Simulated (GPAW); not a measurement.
Wanted: an ASE script for a GPAW 26.7.0 run.

- Task: single point
- Functional: LDA
- Potentials or basis: the program's PAW data sets (release 1.2.1) made for this functional
- Cutoff: 600 eV
- Basis: pw
- k mesh: 9 × 9 × 9
- Occupations: gaussian, width 0.02 eV
- Spin: no spin polarisation
- Maxiter: 150

The structure of SiRu lies in SiRu.xyz:

```xyz
2
Lattice="2.9161240700 0.0000000000 0.0000000000 0.0000000000 2.9161240700 0.0000000000 0.0000000000 0.0000000000 2.9161240700" Properties=species:S:1:pos:R:3 pbc="T T T"
Ru     0.0000000000      0.0000000000      0.0000000000
Si     1.4580620350      1.4580620350      1.4580620350
```

The cell comes from a database or a generator and needn't be the stable form of this composition.

These files were run (other wordings do the same):

run.py

```python
from ase.dft.bandgap import bandgap
from ase.io import read, write
from ase.units import GPa
from gpaw import GPAW, PW

atoms = read('SiRu.xyz')

calc = GPAW(mode=PW(600),
            xc='LDA',
            kpts={'size': (9, 9, 9), 'gamma': True},
            occupations={'name': 'methfessel-paxton', 'order': 0, 'width': 0.02},
            nbands=20,
            convergence={'density': 1e-05, 'energy': 1e-05},
            maxiter=150,
            txt='gpaw.txt')
atoms.calc = calc
energy = atoms.get_potential_energy()
forces = atoms.get_forces()
stress = atoms.get_stress()
calc.write('gs.gpw')
write('result.traj', atoms)
print(f'Energy: {energy:.6f} eV')
print('Forces (eV/A):')
print(forces.round(4))
print('Stress (GPa):', (stress / GPa).round(3))
print('Fermi level:', round(calc.get_fermi_level(), 4), 'eV')
print(f'Gap: {bandgap(calc)[0]:.4f} eV, direct: {bandgap(calc, direct=True)[0]:.4f} eV')
```

Potentials or basis: the program's PAW data sets (release 1.2.1) made for this functional, pw.

Launch:

```bash
$ OMP_NUM_THREADS=1 python run.py
```

Results of the run:

| Item | Value |
| --- | --- |
| Pressure | -5.3 GPa |
| Band gap on the k mesh | none (metal or under the smearing width) |

Wall time 13 s on 1 thread of Arm Neoverse V1, on a shared host, peak memory 0.14 GiB.
